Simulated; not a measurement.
CsI and its substituted relatives

Method: DFT PBEsol, scalar-relativistic, plane waves, PAW. Settings: 420 eV cutoff, 6×6×6 k-mesh, Gaussian smearing of 0.02 eV, no spin polarisation.

Reference structure (relaxed):

```
Cs I
1.0
     0.00000    3.81880    3.81880
     3.81880    0.00000    3.81880
     3.81880    3.81880    0.00000
Cs I
1 1
Direct
  0.00000 0.00000 0.00000
  0.50000 0.50000 0.50000
```

Each substitution replaces an element on all its sites; cell and atoms are then relaxed within the symmetry of the start. The crystals needn't be the stable forms of their compositions. Lengths are those of the primitive cell. Mesh and smearing follow each crystal's size and gap, and all runs are without spin polarisation. Gaps are Kohn–Sham gaps over the whole zone.

Energies of formation count from the elements' standard states in the same functional (gases as molecules, bromine and mercury as crystals, carbon as graphite, phosphorus as black phosphorus), at zero temperature and without zero-point motion.

Spin-orbit coupling is left out, which matters for the bands and energies of heavy elements.

```csv
formula,V (Å³/atom),a (Å),b (Å),c (Å),gap (eV),space group,ΔH_f (eV/atom)
CsI,55.69,5.401,5.401,5.401,3.91,Fm-3m (225),-1.541
```

(1) One substitution gave 41.01 Å³/atom, a gap of 4.89 eV and a formation energy of -2.021 eV/atom. Which?
A. I→Br
B. Cs→Li, I→Cl
C. Cs→Li, I→F
D. Cs→Li, I→Br
E. Cs→Ba, I→Te
F. I→Cl

## Answers

(1) F. CsCl.

Timing: 22 of the runs behind this took 0.98 to 11 s of wall time each (median 3 s), on 1 to 4 threads of Intel Xeon Platinum 8259CL (Skylake/Cascade Lake), where recorded. Launch command of the longest: `dft run input.yaml --threads 2 --pin off --max-ram 5120MiB --backend cpu --events-out ev --progress --plain --runs-dir out`. Some hosts were shared with other jobs. The program was a development build.
